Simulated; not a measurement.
# SiO2 (P6_422): a series of runs

Aim: see how the results for SiO2 move with the level of theory and the settings. Levels: RPBE, r2SCAN+D3(BJ), PBE. Tasks: relaxation of cell and atoms, single point.

All numbers are computed with an electronic-structure code; they aren't measurements. Logs are shortened: lines on timing, memory, paths and dates and some standing lists are left out, and cuts for length are marked.

## 1. The crystal as given

The structure is hexagonal, space group P6_422 (No. 181). The conventional cell has a = 5.061 Å, b = 5.061 Å, c = 5.541 Å, α = 90.00°, β = 90.00°, γ = 120.00°. Si (site symmetry 222) is surrounded by 4 O at 1.61 Å. O (site symmetry 2) is surrounded by 2 Si at 1.61 Å.

The cell comes from a database or a generator and needn't be the stable form of this composition.

## 2. Relaxation of cell and atoms, RPBE

Contents of input.yaml:

```yaml
crystal:
  lattice:
    - [5.0605222284, 0.0, 0.0]
    - [-2.5302611142, 4.3825408062, 0.0]
    - [0.0, 0.0, 5.54135331]
  atoms:
    - { symbol: Si, position: [0.5, 0.0, 0.0] }
    - { symbol: Si, position: [0.5, 0.5, 0.6666666667] }
    - { symbol: Si, position: [0.0, 0.5, 0.3333333333] }
    - { symbol: O, position: [0.20860537, 0.79139463, 0.1666666667] }
    - { symbol: O, position: [0.20860537, 0.41721074, 0.5] }
    - { symbol: O, position: [0.41721074, 0.20860537, 0.8333333333] }
    - { symbol: O, position: [0.79139463, 0.20860537, 0.1666666667] }
    - { symbol: O, position: [0.79139463, 0.58278926, 0.5] }
    - { symbol: O, position: [0.58278926, 0.79139463, 0.8333333333] }
hamiltonian:
  xc: rpbe
  pseudopotentials: { kind: paw }
kpoints:
  mp_grid: { grid: [6, 6, 5] }
scf:
  occupations: { method: fermi_dirac, width: 0.05 }
output:
  forces: true
  stress: true
  eigenvalues: true
relax:
  f_tol: 0.01
  max_steps: 40
  cell: { stress_tol: 0.05 }
```

Potentials or basis: built-in PAW.

The run is started by

```sh
> dft run input.yaml --threads 4 --pin off --max-ram 11264MiB --backend cpu --events-out ev --progress --plain --runs-dir out
```

What it wrote:

```text
Warning: RAYON_NUM_THREADS=4 ignored (pool sized by the plan → 4); use --threads N
Engine: dft, aarch64-unknown-linux-gnu
Pseudopotentials: kind: paw
Pseudopotential: Si, paw, valence charge 4, recommended cutoff 420 eV (normal), Si.paw
Pseudopotential: O, paw, valence charge 6, recommended cutoff 420 eV (normal), O.paw
Functional definition: RPBE
  parameter kappa = 0.804
  parameter beta = 0.06672455060314922
  exchange = rpbe_x(kappa = kappa, mu = beta*pi^2/3)
  correlation = pbe_c(beta = beta)
Crystal: 9 atoms, lattice volume = 122.896 Å³
Basis set: ecut = 420 eV, 2449 PW (Γ), exchange–correlation on 72×72×80 points (8 copies of the dense FFT grid, shifted against one another)
Bands: 33, of which v1, the nominal top of the filled ones, is band 24 counted from 1 (23 counted from 0)
Symmetry: 12 space group operations
Space group: P6422 (ITA 181), of the structure as read, at distance tolerance 5.0e-5 Å
k-points: 21 of 180 (time reversal used)
Non-local potential: Si, projectors of the file, l = 0: 2, l = 1: 2, l = 2: 2
Non-local potential: O, projectors of the file, l = 0: 2, l = 1: 2, l = 2: 1
PAW form: soft (Blöchl's): semilocal exchange-correlation on the pseudo side does not see the compensation charge
PAW frozen core: Si, regenerated for the run's functional, and the local potential with it (the file was generated under x = pbe(κ = 0.804, μ = 0.2195149727645171), c = pbe(β = 0.06672455060314922))
PAW frozen core: O, regenerated for the run's functional, and the local potential with it (the file was generated under x = pbe(κ = 0.804, μ = 0.2195149727645171), c = pbe(β = 0.06672455060314922))
PAW one-centre angular grid: Si, 110 points (default); XC on 64 Gauss nodes
PAW one-centre angular grid: O, 110 points (default); XC on 64 Gauss nodes
Initial density: superposition of atomic densities (neutral atoms: chi_scale 0, normalization atom), corrected by the library's trained network
Initial wavefunctions: pseudopotential atomic-orbital guess
Functional: x = rpbe, c = pbe(β = 0.06672455060314922)
SCF iter   1: F=—  HF=-5341.934534 eV  |F-HF|=—  |Δ(HF+E_count)|=         —  Δρ=2.89e-3  dr2=7.44e-3  ethr=1.77e-3  ⟨swp⟩=6.7  Hψ=3821  notcnv=0  defer=17
preconditioner: auto → Resta (q_TF=auto, 2.333 Å⁻¹)  ε∞=2.8  [insulator: Δε(μ)=5.975 eV  Ē_g=17.078 eV  σ=0.050 eV  W_gap=1.00  n_scr=22 (ndim 8)  ℏωp=23.2 eV  f_vac=0.192  D(μ)=0.00/eV (n_scr^D=0)  ε∞_Penn≈2.8]
SCF iter   2: F=—  HF=-5341.936394 eV  |F-HF|=—  |Δ(HF+E_count)|=   1.86e-3  Δρ=1.55e-3  dr2=1.39e-3  ethr=1.55e-5  ⟨swp⟩=2.7  Hψ=1419  notcnv=0  defer=33
SCF iter   3: F=—  HF=-5341.937186 eV  |F-HF|=—  |Δ(HF+E_count)|=   7.92e-4  Δρ=3.95e-4  dr2=2.39e-4  ethr=2.90e-6  ⟨swp⟩=2.0  Hψ=1003  notcnv=0  defer=33
SCF iter   4: F=—  HF=-5341.937239 eV  |F-HF|=—  |Δ(HF+E_count)|=   5.35e-5  Δρ=9.39e-5  dr2=1.23e-5  ethr=4.98e-7  ⟨swp⟩=2.0  Hψ=975  notcnv=0  defer=33
SCF iter   5: F=—  HF=-5341.937152 eV  |F-HF|=—  |Δ(HF+E_count)|=   8.73e-5  Δρ=2.36e-5  dr2=6.57e-7  ethr=2.56e-8  ⟨swp⟩=2.0  Hψ=1052  notcnv=0  defer=33
SCF iter   6: F=-5341.937153 eV  HF=-5341.937153 eV  |F-HF|=5.24e-8  |Δ(HF+E_count)|=   9.91e-7  Δρ=5.17e-6  dr2=2.18e-8  ethr=2.08e-10  ⟨swp⟩=12.4  Hψ=3642  notcnv=0
SCF 1 converged in 6 iterations: F = -5341.937153 eV  dr2 = 2.18e-8
relax step   1: F+E_penalty+E_count = -5341.93715291 eV  Δ(F+E_penalty+E_count) = +0.000e0 eV  max|allowed force component| = 3.501e-1 eV/Å  Δτ_max = 0.0000 Å  P = +8.043 GPa  Ω = 122.896 Å³  (6 SCF iters, dr2 threshold 1.00e-7 eV, accepted)
Crystal: 9 atoms, lattice volume = 125.463 Å³
Basis set: ecut = 420 eV, 2461 PW (Γ), exchange–correlation on 72×72×80 points (8 copies of the dense FFT grid, shifted against one another)
Initial density: handed on by an earlier stage of this run
Initial wavefunctions: those handed on with the density
iter 1 solved again at ethr=5.11e-5 eV; its pass at ethr=3.10e-3 eV (dr2=2.46e-2 eV) is discarded
SCF iter   1: F=—  HF=-5342.032239 eV  |F-HF|=—  |Δ(HF+E_count)|=         —  Δρ=4.58e-3  dr2=2.45e-2  ethr=5.11e-5  ⟨swp⟩=2.1  Hψ=3318  notcnv=0
preconditioner: auto → Resta (q_TF=auto, 2.325 Å⁻¹)  ε∞=2.9  [insulator: Δε(μ)=5.766 eV  Ē_g=16.818 eV  σ=0.050 eV  W_gap=1.00  n_scr=22 (ndim 8)  ℏωp=23.0 eV  f_vac=0.211  D(μ)=0.00/eV (n_scr^D=0)  ε∞_Penn≈2.9]
[... 58 lines left out ...]
SCF iter   4: F=-5342.070691 eV  HF=-5342.070691 eV  |F-HF|=1.01e-7  |Δ(HF+E_count)|=   1.14e-6  Δρ=1.06e-5  dr2=1.42e-7  ethr=4.74e-10  ⟨swp⟩=5.5  Hψ=3880  notcnv=0
SCF 7 converged in 4 iterations: F = -5342.070691 eV  dr2 = 1.42e-7
relax step   7: F+E_penalty+E_count = -5342.07069104 eV  Δ(F+E_penalty+E_count) = +5.292e-4 eV  max|allowed force component| = 1.501e-4 eV/Å  Δτ_max = 0.0015 Å  P = +0.016 GPa  Ω = 128.317 Å³  energy of the carried Pulay correction = -7.905e-4 eV  (4 SCF iters, dr2 threshold 2.28e-7 eV, accepted)
iter 1 solved again at ethr=9.78e-8 eV; its pass at ethr=3.10e-3 eV (dr2=4.69e-5 eV) is discarded
SCF iter   1: F=—  HF=-5342.071485 eV  |F-HF|=—  |Δ(HF+E_count)|=         —  Δρ=4.18e-5  dr2=2.28e-7  ethr=9.78e-8  ⟨swp⟩=3.5  Hψ=5755  notcnv=0
preconditioner: auto → Resta (q_TF=auto, 2.316 Å⁻¹)  ε∞=2.9  [insulator: Δε(μ)=5.640 eV  Ē_g=16.619 eV  σ=0.050 eV  W_gap=1.00  n_scr=22 (ndim 8)  ℏωp=22.7 eV  f_vac=0.208  D(μ)=0.00/eV (n_scr^D=0)  ε∞_Penn≈2.9]
SCF iter   2: F=—  HF=-5342.071471 eV  |F-HF|=—  |Δ(HF+E_count)|=   1.39e-5  Δρ=2.08e-5  dr2=8.45e-8  ethr=4.75e-10  ⟨swp⟩=3.0  Hψ=1282  notcnv=0
SCF iter   3: F=—  HF=-5342.071507 eV  |F-HF|=—  |Δ(HF+E_count)|=   3.66e-5  Δρ=4.81e-6  dr2=1.75e-8  ethr=1.76e-10  ⟨swp⟩=2.0  Hψ=1139  notcnv=0
SCF iter   4: F=—  HF=-5342.071507 eV  |F-HF|=—  |Δ(HF+E_count)|=   8.32e-8  Δρ=1.80e-6  dr2=1.08e-9  ethr=3.64e-11  ⟨swp⟩=2.0  Hψ=1067  notcnv=0
SCF iter   5: F=-5342.071508 eV  HF=-5342.071508 eV  |F-HF|=1.94e-9  |Δ(HF+E_count)|=   2.50e-7  Δρ=2.33e-7  dr2=4.50e-11  ethr=1.00e-12  ⟨swp⟩=4.7  Hψ=3271  notcnv=0
SCF 8 converged in 5 iterations: F = -5342.071508 eV  dr2 = 4.50e-11
relax step   8: F+E_penalty+E_count = -5342.07150762 eV  Δ(F+E_penalty+E_count) = -8.166e-4 eV  max|allowed force component| = 1.762e-4 eV/Å  Δτ_max = 0.0000 Å  P = +0.021 GPa  Ω = 128.317 Å³  stress off target by 2.33e-2 GPa  SCF on the basis re-selected at this cell (its energy is not comparable with the rows above)  (5 SCF iters)
basis re-selected at this cell: Δ(F+E_penalty+E_count) = -8.166e-4 eV, ΔP = +0.005 GPa vs the last step (what re-selecting the basis moved, of the pressure what is left beyond the Pulay correction that the steps carried, after the strain that the cell walked since its last selection, with what the two solves' SCF thresholds leave and, on support functions, any second-order correction that the steps lacked; it is no measure of the basis error at this ecutwfc). This SCF's stress stands 2.33e-2 GPa from its target on what of the cell is left free (relax.cell.stress_tol is 5.00e-2 GPa) and its largest allowed force component is 1.76e-4 eV/Å (relax.f_tol is 1.00e-2 eV/Å): within both
SCF converged after 5 iterations
Free energy (F): -5342.071508 eV
Harris-Foulkes:  -5342.071508 eV  (|F-HF|=1.94e-9)
Internal energy: -5342.071508 eV  (E = F + TS)
E sigma→0 (E₀):  -5342.071508 eV
Fermi energy:    4.549963 eV
--- Per-component energies (eV) ---
  E_band       = -248.800764
  E_kinetic    = 1204.662776
  E_local      = -3208.180090  (includes V_loc(G=0)·N_el)
  E_nonlocal   = 351.492488
  E_hartree    = 1169.160213
  E_xc         = -614.300403
  E_vxc        = -710.414364  (∫ρ·V_xc dr)
  E_paw        = -2509.867130  (= ΣΔE_a)
  E_vpaw       = -224.697537  (= ΣTr[D̂ρ^β])
  E_aug_tail   = 0.015387  (compensation charges beyond the density's cutoff)
  E_ewald      = -1734.857390
  E_core_change = -0.197357  (= ΣΔE_core)
  E_smearing   = -0.000000  (= −TS)
  E_closure    = 0.000000  (closes the sum)
  Σ components = -5342.071508   (vs F -5342.071508, Δ=0.00e0)
--- Forces (eV/Å), atoms counted from 1 ---
  atom   1  Si    -0.00000000     0.00000000     0.00000000
  atom   2  Si    -0.00000000    -0.00000000    -0.00000000
  atom   3  Si     0.00000000     0.00000000     0.00000000
  atom   4  O      0.00015257    -0.00008809    -0.00000000
  atom   5  O     -0.00000000     0.00017618     0.00000000
  atom   6  O      0.00015257     0.00008809    -0.00000000
  atom   7  O     -0.00015257     0.00008809     0.00000000
  atom   8  O     -0.00000000    -0.00017618    -0.00000000
  atom   9  O     -0.00015257    -0.00008809     0.00000000
  max |Σ_I F_I| component: 2.78e-17 eV/Å
--- Stress (GPa, compression-positive) ---
        0.023267       0.000000       0.000000
        0.000000       0.023267      -0.000000
        0.000000      -0.000000       0.015263
  P = ⅓ Tr σ = 0.0206 GPa (0.206 kbar)
--- Band table (eV; the first three rows and the last of 21) ---
  k-point 0: bands = ["-17.6104", "-16.2431", "-16.2431", "-15.6873", "-15.6521", "-15.6521", "-6.7694", "-6.7694", "-3.9486", "-3.6568", "-3.5672", "-3.5672", "-1.0907", "-1.0241", "-1.0241", "-0.7975", "0.0092", "0.0176", "0.0176", "0.7096", "0.7096", "1.2242", "1.2242", "1.4630", "7.2890", "10.5879", "10.5879", "10.8058", "10.8058", "11.4457", "12.6059", "13.7292", "14.3798"]
  k-point 1: bands = ["-17.5425", "-16.6522", "-15.8848", "-15.6835", "-15.6554", "-15.6520", "-7.4658", "-5.9054", "-3.9866", "-3.8589", "-3.8166", "-3.2156", "-1.1035", "-1.0243", "-0.8580", "-0.6940", "-0.1518", "-0.0584", "0.0092", "0.2396", "0.8442", "1.1026", "1.5039", "1.5351", "7.6483", "10.4002", "10.4204", "10.6728", "11.3286", "11.6891", "12.3949", "13.6121", "13.8103"]
  k-point 2: bands = ["-17.3450", "-17.0370", "-15.6739", "-15.6694", "-15.6632", "-15.6528", "-7.8595", "-5.0260", "-4.2893", "-4.0433", "-4.0196", "-2.9523", "-1.0287", "-0.9180", "-0.7248", "-0.4585", "-0.3852", "-0.2221", "-0.1946", "-0.0570", "0.6037", "1.3256", "1.5979", "1.6493", "8.5561", "9.6400", "10.2107", "11.0121", "11.7201", "12.0523", "12.3330", "13.1285", "13.6142"]
  k-point 20: bands = ["-17.1429", "-16.6281", "-16.4409", "-15.6934", "-15.6766", "-15.6686", "-6.4606", "-5.9373", "-5.0867", "-3.6551", "-3.3531", "-3.3502", "-1.4400", "-1.1075", "-1.0554", "-0.3507", "-0.2582", "-0.2152", "0.4836", "0.6725", "0.7432", "0.9244", "0.9701", "1.1790", "9.6931", "10.8215", "11.2241", "11.4255", "11.5895", "11.8103", "11.8252", "12.3297", "12.9101"]
--- Relaxed structure (6 steps of the walk, 6 accepted, 2 SCFs on fresh bases) ---
  F+E_penalty+E_count = -5342.07150762 eV   max|allowed force component| = 1.762e-4 eV/Å   (the final SCF, on the basis selected at the relaxed cell)
  cell:  # Å, volume = 128.3172 Å³
    - [5.137168253983188, 0.0, 3.267173440239256e-34]
    - [-2.568584126991594, 4.44891821146439, -3.897150878373224e-34]
    - [3.577607515649468e-34, -2.862086012519575e-34, 5.614443593553499]
  atoms:
    - { symbol: Si, position: [0.5, -5.4975829492964184e-21, 0.0] }
    - { symbol: Si, position: [0.5, 0.5, 0.6666666666666667] }
    - { symbol: Si, position: [-1.2491845641384937e-35, 0.5, 0.33333333333333337] }
    - { symbol: O, position: [0.20831508782656874, 0.7916849121734315, 0.16666666666666669] }
    - { symbol: O, position: [0.20831508782656866, 0.4166301756531373, 0.5] }
    - { symbol: O, position: [0.4166301756531373, 0.20831508782656866, 0.8333333333333334] }
    - { symbol: O, position: [0.7916849121734314, 0.20831508782656866, 0.16666666666666669] }
    - { symbol: O, position: [0.7916849121734315, 0.5833698243468629, 0.5] }
    - { symbol: O, position: [0.5833698243468628, 0.7916849121734315, 0.8333333333333334] }
```

Wall time 20 s (4 threads of Arm Neoverse V2, shared host); peak memory 0.43 GiB.

Results:

- Free energy: -5342.0715 eV
- Relaxed volume: 14.26 Å³/atom
- Relaxed cell: a = 5.137 Å, b = 5.137 Å, c = 5.614 Å, α = 90.00°, β = 90.00°, γ = 120.00°
- Space group after relaxing (to 0.05 Å): P6_422 (No. 181)
- Energy gained by relaxing: 14.9 meV/atom
- Ionic steps: 8
- Pressure after relaxing: 0.0 GPa
- Band gap on the k mesh: 5.64 eV, indirect (least direct gap 5.83 eV)

Step by step:
```tsv
step	energy change (eV)	largest force (eV/Å)	volume (Å³)
1	0.0000	0.3501	122.90
2	-0.0864	0.2020	125.46
3	-0.1129	0.0533	128.10
4	-0.1139	0.0080	128.03
5	-0.1139	0.0005	128.05
6	-0.1341	0.0002	128.05
7	-0.1335	0.0002	128.32
8	-0.1344	0.0002	128.32
```

Final structure:
```
Si O
1.0
     5.13717    0.00000    0.00000
    -2.56858    4.44892    0.00000
     0.00000    0.00000    5.61444
Si O
3 6
Direct
  0.50000 0.00000 0.00000
  0.50000 0.50000 0.66667
  0.00000 0.50000 0.33333
  0.20832 0.79168 0.16667
  0.20832 0.41663 0.50000
  0.41663 0.20832 0.83333
  0.79168 0.20832 0.16667
  0.79168 0.58337 0.50000
  0.58337 0.79168 0.83333
```

Levels at points of the mesh, in eV from the valence-band top:
```
            k point  band 20  band 21  band 22  band 23  band 24  band 25  band 26  band 27  band 28  band 29
 (0.00, 0.00, 0.00)    -0.94    -0.94    -0.43    -0.43    -0.19     5.64     8.94     8.94     9.16     9.16
(0.00, -0.50, 0.00)    -1.11    -1.08    -0.94    -0.34    -0.01     7.66     8.46     9.59     9.64     9.65
```

Caveat: odd divisions of the mesh miss points on the zone boundary, where band edges often lie, so the gap on the mesh can be too wide; the plane-wave basis is chosen anew once the cell has moved, so the energies of steps on either side of that aren't comparable; the pressure holds a Pulay correction of +0.5 GPa for the finite cutoff; the PAW data sets come from PBE, with cores solved anew for the run's functional, which leaves a small shift of forces and pressure. A k mesh can miss the band edges.

## 3. Relaxation of cell and atoms, r2SCAN+D3(BJ)

input.yaml: that of step 2 with these lines changed.

```diff
@@ -16,4 +16,5 @@
 hamiltonian:
-  xc: rpbe
+  xc: r2scan
   pseudopotentials: { kind: paw }
+  dispersion: d3bj
 kpoints:
@@ -26,2 +27,6 @@
   eigenvalues: true
+  write_density: true
+  write_potential: true
+  elf: true
+  volumetric_format: npy
 relax:
```

Potentials or basis: built-in PAW.

The run is started by

```sh
> dft run input.yaml --threads 4 --pin off --max-ram 11264MiB --backend cpu --events-out ev --progress --plain --runs-dir out
```

What it wrote:

```text
Warning: the engine holds no damping parameters fitted to this dispersion correction and functional, so the run takes those fitted to r2scan beside the three-body term, which d3bj leaves out (hamiltonian.dispersion, under Limitations)
Warning: RAYON_NUM_THREADS=4 ignored (pool sized by the plan → 4); use --threads N
[... 2 set-up lines as earlier in the session ...]
Pseudopotential: Si, paw, valence charge 4, recommended cutoff 500 eV (meta_gga), Si.paw
Pseudopotential: O, paw, valence charge 6, recommended cutoff 500 eV (meta_gga), O.paw
Functional definition: r2SCAN
  parameter k0 = 0.174
  parameter k1 = 0.065
  parameter a1 = 4.9479
[... 126 lines left out ...]
  k-point 20: bands = ["-18.4682", "-17.9226", "-17.7253", "-16.9361", "-16.9267", "-16.9172", "-6.8741", "-6.3223", "-5.5100", "-4.0656", "-3.7403", "-3.7337", "-1.8605", "-1.5129", "-1.4623", "-0.7149", "-0.6211", "-0.5809", "0.2006", "0.3983", "0.4795", "0.6647", "0.7216", "0.9474", "11.1009", "11.1657", "11.7864", "11.8384", "12.3748", "12.6436", "12.8037", "13.2756", "13.6255"]
--- Relaxed structure (5 steps of the walk, 5 accepted, 1 SCFs on fresh bases) ---
  F+E_penalty+E_count = -5340.77643680 eV   max|allowed force component| = 4.978e-5 eV/Å   (the final SCF, on the basis selected at the relaxed cell)
  cell:  # Å, volume = 122.1581 Å³
    - [5.048470514859538, 0.0, 1.633586720119628e-34]
    - [-2.524235257429769, 4.372103716125064, -3.9237508038726466e-35]
    - [1.788803757824734e-34, 5.366411273474202e-35, 5.53441688674082]
  atoms:
    - { symbol: Si, position: [0.5, -1.0995165898592826e-20, 0.0] }
    - { symbol: Si, position: [0.5, 0.5, 0.6666666666666666] }
    - { symbol: Si, position: [-1.3856564088601535e-35, 0.5, 0.3333333333333333] }
    - { symbol: O, position: [0.20778355554199035, 0.7922164444580096, 0.16666666666666666] }
    - { symbol: O, position: [0.2077835555419904, 0.4155671110839808, 0.5] }
    - { symbol: O, position: [0.4155671110839809, 0.2077835555419904, 0.8333333333333334] }
    - { symbol: O, position: [0.7922164444580096, 0.2077835555419904, 0.16666666666666666] }
    - { symbol: O, position: [0.7922164444580098, 0.5844328889160193, 0.5] }
    - { symbol: O, position: [0.5844328889160193, 0.7922164444580096, 0.8333333333333334] }
```

rho_z.tsv:

```text
# z_ang	rho[e/angstrom^3]
# format = dft-planar-average/11
# lattice	5.048470515	0.000000000	0.000000000
# lattice	-2.524235257	4.372103716	-0.000000000
# lattice	0.000000000	0.000000000	5.534416887
# sites	9
# site	14	2.524235257	-0.000000000	0.000000000
# site	14	1.262117629	2.186051858	3.689611258
# site	14	-1.262117629	2.186051858	1.844805629
# site	8	-0.950751527	3.463652461	0.922402814
# site	8	0.000000000	1.816902511	2.767208443
# site	8	1.573483730	0.908451255	4.612014072
# site	8	3.474986784	0.908451255	0.922402814
# site	8	2.524235257	2.555201205	2.767208443
# site	8	0.950751527	3.463652461	4.612014072
0.000000	1.556987e-1
0.122987	1.692170e-1
0.245974	2.104582e-1
0.368961	2.837774e-1
0.491948	3.904863e-1
0.614935	5.136886e-1
[... 37 lines left out ...]
5.288443	2.104582e-1
5.411430	1.692170e-1
```

v_z.tsv:

```text
# z_ang	v_es[eV]	v_tot[eV]
# format = dft-planar-average/11
# xc	r2scan
# density_cutoff_ev	2000
# datasets	Si=:simpson_from_first_knot:soft:shift=0	O=:simpson_from_first_knot:soft:shift=0
# lattice	5.048470515	0.000000000	0.000000000
# lattice	-2.524235257	4.372103716	-0.000000000
# lattice	0.000000000	0.000000000	5.534416887
# sites	9
# site	14	2.524235257	-0.000000000	0.000000000
# site	14	1.262117629	2.186051858	3.689611258
# site	14	-1.262117629	2.186051858	1.844805629
# site	8	-0.950751527	3.463652461	0.922402814
# site	8	0.000000000	1.816902511	2.767208443
# site	8	1.573483730	0.908451255	4.612014072
# site	8	3.474986784	0.908451255	0.922402814
# site	8	2.524235257	2.555201205	2.767208443
# site	8	0.950751527	3.463652461	4.612014072
0.000000	2.385755e0	-5.667137e0
0.122987	2.494566e0	-5.646867e0
0.245974	2.521042e0	-5.853154e0
0.368961	2.117169e0	-6.636676e0
0.491948	1.625947e0	-7.649020e0
0.614935	1.256040e0	-8.501047e0
[... 37 lines left out ...]
5.288443	2.521042e0	-5.853154e0
5.411430	2.494566e0	-5.646867e0
```

It took 30 s on 4 threads of Arm Neoverse V2, shared host; peak memory 0.67 GiB.

What came out:

- Free energy: -5340.7764 eV
- Relaxed volume: 13.57 Å³/atom
- Relaxed cell: a = 5.048 Å, b = 5.048 Å, c = 5.534 Å, α = 90.00°, β = 90.00°, γ = 120.00°
- Space group after relaxing (to 0.05 Å): P6_422 (No. 181)
- Energy gained by relaxing: 0.2 meV/atom
- Ionic steps: 6
- Pressure after relaxing: 0.0 GPa
- Band gap on the k mesh: 6.31 eV, indirect (least direct gap 6.50 eV)

The path:
```tsv
step	energy change (eV)	largest force (eV/Å)	volume (Å³)
1	0.0000	0.0320	122.90
2	-0.0012	0.0365	122.62
3	-0.0023	0.0293	122.19
4	-0.0025	0.0010	122.19
5	-0.0025	0.0000	122.16
6	-0.0022	0.0001	122.16
```

Final structure:
```
CELL_PARAMETERS angstrom
5.04847 0.00000 0.00000
-2.52424 4.37210 0.00000
0.00000 0.00000 5.53442
ATOMIC_POSITIONS crystal
Si 0.50000 0.00000 0.00000
Si 0.50000 0.50000 0.66667
Si 0.00000 0.50000 0.33333
O 0.20778 0.79222 0.16667
O 0.20778 0.41557 0.50000
O 0.41557 0.20778 0.83333
O 0.79222 0.20778 0.16667
O 0.79222 0.58443 0.50000
O 0.58443 0.79222 0.83333
```

Caveat: odd divisions of the mesh miss points on the zone boundary, where band edges often lie, so the gap on the mesh can be too wide; the plane-wave basis is chosen anew once the cell has moved, so the energies of steps on either side of that aren't comparable; the PAW data sets come from PBE, with cores solved anew for the run's functional, which leaves a small shift of forces and pressure; the dispersion damping was fitted for another functional or another form of the correction.

[end of part 1 of 2]
